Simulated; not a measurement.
## Ga: the effect of functional

The system is Ga.

```xyz
4
Lattice="2.2615 -3.8305 0.0000 2.2615 3.8305 0.0000 0.0000 0.0000 4.5240" Properties=species:S:1:pos:R:3 pbc="T T T"
Ga    2.2615    1.1867    1.8956
Ga    2.2615    2.6438    4.1576
Ga    2.2615   -1.1867    2.6284
Ga    2.2615   -2.6438    0.3664
```

Alike in all runs:

| Item | Value |
| --- | --- |
| Program | unnamed code |
| Task | band structure |
| Potentials or basis | all-electron LAPW, scalar-relativistic |
| Basis error allowed | 0.002 eV/atom |
| k mesh | 7 × 7 × 6 |
| Occupations | fermi-dirac, width 0.05 eV |
| Spin | no spin polarisation |

| functional | cutoff | pressure (GPa) | largest force (eV/Å) |
| --- | --- | --- | --- |
| PBEsol | 287 eV (chosen from the basis error) | ? | ? |
| LDA | 288 eV (chosen from the basis error) | -3.6 | 0.14 |
| r2SCAN | 287 eV (chosen from the basis error) | -1.3 | 0.14 |
| PBE | 287 eV (chosen from the basis error) | 1.9 | 0.10 |

Task: What does the run with functional PBEsol give?

Result: Pressure -1.5 GPa; largest force 0.12 eV/Å.

Wall time of the runs with 4 atoms in the input: LDA band structure, 39 s; PBE band structure, 39 s; PBEsol band structure, 39 s; r2SCAN band structure, 46 s. They ran on 2 threads of Arm Neoverse V1. Each time covers all that its run computed. The hosts were shared, so the times are rough. The program was a development build.
